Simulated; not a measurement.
# CaSb2: properties at the relaxed cell

The task here is to estimate one member of a computed series from the others.

Program: an electronic-structure code. Level of theory: DFT PBEsol, scalar-relativistic, plane waves, PAW. These are calculated values, not measurements.

1 further run of the same task is left out (set aside as unsound or not needed).

**Starting point**

Symmetry: P2_1/m, No. 11, monoclinic system. The conventional cell has a = 4.591 Å, b = 4.240 Å, c = 8.664 Å, α = 90.00°, β = 105.38°, γ = 90.00°. Ca (site symmetry m) is surrounded by 10 Sb at 3.20 to 3.59 Å. Sb (site symmetry m) is surrounded by 4 Sb at 3.13 to 3.14 Å and 4 Ca at 3.29 to 3.32 Å. Sb (site symmetry m) has 2 Sb at 2.97 Å and 4 Ca at 3.20 Å in its first shell of neighbours.

As a file:

```cif
data_structure
_symmetry_space_group_name_H-M 'P 1'
_symmetry_Int_Tables_number 1
_cell_length_a 4.5911
_cell_length_b 4.2395
_cell_length_c 8.6641
_cell_angle_alpha 90.000
_cell_angle_beta 105.375
_cell_angle_gamma 90.000
_cell_volume 162.60
loop_
_atom_site_label
_atom_site_type_symbol
_atom_site_fract_x
_atom_site_fract_y
_atom_site_fract_z
_atom_site_occupancy
Ca1 Ca 0.39613 0.25000 0.29397 1
Ca2 Ca 0.60387 0.75000 0.70603 1
Sb1 Sb 0.75549 0.25000 0.01251 1
Sb2 Sb 0.24451 0.75000 0.98749 1
Sb3 Sb 0.06299 0.25000 0.62425 1
Sb4 Sb 0.93701 0.75000 0.37575 1
```

It goes back to an entry of the Materials Project.

This cell was relaxed beforehand with the same method: volume 27.10 Å³/atom, gap on the mesh none (metal).

Set-up of the first run:

input.yaml

```yaml
crystal:
  lattice:
    - [4.590302508, 0.0, -0.0850297804]
    - [0.0, 4.23950578, 0.0]
    - [-2.142073203, 0.0, 8.3951314666]
  atoms:
    - { symbol: Ca, position: [0.3961267525, 0.25, 0.2939694715] }
    - { symbol: Ca, position: [0.6038732475, 0.75, 0.7060305285] }
    - { symbol: Sb, position: [0.7554867226, 0.25, 0.0125139938] }
    - { symbol: Sb, position: [0.2445132774, 0.75, 0.9874860062] }
    - { symbol: Sb, position: [0.0629886947, 0.25, 0.6242542044] }
    - { symbol: Sb, position: [0.9370113053, 0.75, 0.3757457956] }
basis:
  ecutwfc: 420
kpoints:
  mp_grid: { grid: [8, 8, 4] }
  band_path:
    path:
      - [0.0, 0.0, 0.0]
      - [0.0, 0.5, 0.0]
      - [0.0, 0.5, 0.5]
      - [0.0, 0.0, 0.5]
      - [0.0, 0.0, 0.0]
      - [-0.5, 0.0, 0.5]
      - [-0.5, 0.5, 0.5]
      - [0.0, 0.5, 0.0]
      - [-0.5, 0.5, 0.0]
      - [-0.5, 0.0, 0.0]
      - [0.0, 0.0, 0.0]
    npoints: 14
hamiltonian:
  xc: pbesol
scf:
  occupations: { method: gaussian, width: 0.1 }
  n_extra_bands: 15
output:
  forces: true
  stress: true
  eigenvalues: true
  populations: true
  dos: { projected: true, de: 0.02, nscf_kmesh: { grid: [12, 12, 6] } }
  bader: true
  write_density: true
  write_potential: true
  elf: true
  volumetric_format: npy
```

On the command line:

```bash
dft run input.yaml --threads 2 --pin off --max-ram 5120MiB --backend cpu --events-out ev --progress --plain --runs-dir out
```

Steps of the session up to this table: Static run: bands, density of states and charges; Volume × 0.97; Point at V/V0 = 1.03; Volume × 0.94; The cell scaled to 1.06 of its volume.

One table of the session follows, with a row left open; its other results are not shown here.

It belongs to the step «Equation of state». 

```
volume (Å³/atom)  energy above the lowest point (meV/atom)  pressure (GPa)
          25.474                                      15.8            3.28
          26.287                                       3.8            1.51
          27.100                                       0.0            0.00
          27.913                                         ?               ?
          28.726                                      11.5           -2.05
```

Estimate the missing values for volume (Å³/atom) = 27.913.

Worked estimate for «energy above the lowest point (meV/atom)». A straight line through the neighbours (27.100, 0.0) and (28.726, 11.5) gives 0.0 + (11.5 − 0.0) × (27.913 − 27.100) / (28.726 − 27.100) = 5.8; a parabola fitted to 3 rows on both sides gives 2.6.

**Answer.** energy above the lowest point (meV/atom): 3.2; pressure (GPa): -1.25. In «energy above the lowest point (meV/atom)» the line misses by +2.6 and the parabola by -0.6.

To keep in mind: The projections leave out shells that the potentials don't hold, such as empty d states.

Wall times with 6 atoms in the input, where recorded: PBEsol fixed-volume relaxation (4 runs), 88 s to 4.5 min each; PBEsol single point, 2.1 min; PBEsol cell relaxation, 3.8 min. They ran on 2 threads of Arm Neoverse V2. This isn't a like-for-like benchmark. The hosts were shared, and the program was a development build.
